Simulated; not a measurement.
Crystal: CuPd (Skaergaardite).

```
CELL_PARAMETERS angstrom
2.98800 0.00000 0.00000
0.00000 2.98800 0.00000
0.00000 0.00000 2.98800
ATOMIC_POSITIONS crystal
Pd 0.50000 0.50000 0.50000
Cu 0.00000 0.00000 0.00000
```

| Quantity | Value |
| --- | --- |
| Program | unnamed code |
| Task | relaxation of cell and atoms |
| Functional | BLYP |
| Dispersion | D3(BJ) |
| Potentials or basis | built-in PAW |
| Cutoff | 420 eV (not typed: the program's choice for these potentials) |
| k mesh | 9 × 9 × 9 |
| Occupations | fermi-dirac, width 0.05 eV |
| Spin | no spin polarisation |

At the start: volume 13.34 Å³/atom.

Question: Where does the relaxation end?

Answer: It ends after 4 steps and the volume is 13.04 Å³/atom (-2.3 %); space group Pm-3m (No. 221, to 0.05 Å).

Step by step:
```csv
step,energy change (eV),largest force (eV/Å),volume (Å³)
1,0.0000,0.0000,26.68
2,-0.0076,0.0000,26.09
3,-0.0076,0.0000,26.07
4,-0.0073,0.0000,26.07
```

Final structure:
```
CELL_PARAMETERS angstrom
2.96533 0.00000 0.00000
0.00000 2.96533 0.00000
0.00000 0.00000 2.96533
ATOMIC_POSITIONS crystal
Pd 0.50000 0.50000 0.50000
Cu 0.00000 0.00000 0.00000
```

Caveat: the plane-wave basis is chosen anew once the cell has moved, so the energies of steps on either side of that aren't comparable; pairwise dispersion overbinds metals, which lowers pressure and volume; the PAW data sets come from PBE, with cores solved anew for the run's functional, which leaves a small shift of forces and pressure.

A run of the BLYP+D3(BJ) cell relaxation behind this (2 atoms in its input) needed 3.3 s on 2 threads of Arm Neoverse V1, with a peak memory of 0.31 GiB. Command: `dft run input.yaml --threads 2 --pin off --max-ram 5632MiB --backend cpu --events-out ev --progress --plain --runs-dir out`. The host was shared, so the time is rough. The program was a development build.
